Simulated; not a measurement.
Relaxation of AlAu2

Computed with DFT PBE, scalar-relativistic, plane waves, PAW. Settings: 420 eV cutoff, 10×10×4 k-mesh, Gaussian smearing of 0.10 eV, no spin polarisation.

What was changed: uniaxial strain along a, with b, c and atoms relaxed: -1.5 %.

Spin–orbit coupling is left out, which can shift energies with elements as heavy as these.

Input:

```yaml
crystal:
  lattice:
    - [3.3184358829, 0.0, 0.0]
    - [0.0, 3.3816040786, 0.0]
    - [0.0, 0.0, 8.9393853801]
  atoms:
    - { symbol: Al, position: [0.0, 0.0, 0.0] }
    - { symbol: Al, position: [0.5, 0.5, 0.5] }
    - { symbol: Au, position: [0.5, 0.5, 0.1558358839] }
    - { symbol: Au, position: [0.0, 0.0, 0.3441641161] }
    - { symbol: Au, position: [0.0, 0.0, 0.6558358839] }
    - { symbol: Au, position: [0.5, 0.5, 0.8441641161] }
basis:
  ecutwfc: 420
kpoints:
  mp_grid: { grid: [10, 10, 4] }
hamiltonian:
  xc: pbe
scf:
  occupations: { method: gaussian, width: 0.1 }
output:
  forces: true
  stress: true
  eigenvalues: true
relax:
  adjacent_minimum: "off"
  f_tol: 0.008
  max_steps: 40
  cell: { stress_tol: 0.05, fix: [a, angles] }
```

F is the free energy. Steps run on the plane waves of an earlier cell, but the last one, and at times one on the way, on a freshly chosen basis, so a repeated geometry can differ a little in energy. The held parts of the cell keep their stress, so P needn't end at zero.

Steps:

```csv
step,F − F(1) (eV),largest force component (eV/Å),V (Å³/atom),P (GPa)
1,0.0000,0.071,16.719,0.89
2,0.0029,0.120,16.934,-0.63
3,-0.0017,0.004,16.810,0.22
4,-0.0019,0.004,16.810,0.22
```

Relaxed structure:

```xyz
6
Lattice="3.3184 0.0000 0.0000 0.0000 3.3936 0.0000 0.0000 0.0000 8.9560" Properties=species:S:1:pos:R:3 pbc="T T T"
Al    0.0000    0.0000    0.0000
Al    1.6592    1.6968    4.4780
Au    1.6592    1.6968    1.3903
Au    0.0000    0.0000    3.0877
Au    0.0000    0.0000    5.8683
Au    1.6592    1.6968    7.5657
```

Symmetry: Immm, No. 71, orthorhombic system. The conventional cell has a = 3.318 Å, b = 3.394 Å, c = 8.956 Å, α = 90.00°, β = 90.00°, γ = 90.00°. Al (site symmetry mmm) has 10 Au at 2.75 to 3.09 Å as nearest neighbours. Au (site symmetry mm2) is surrounded by 5 Al at 2.75 to 3.09 Å and 5 Au at 2.78 to 2.92 Å.

The run converged. The run took of the order of 100 core-seconds.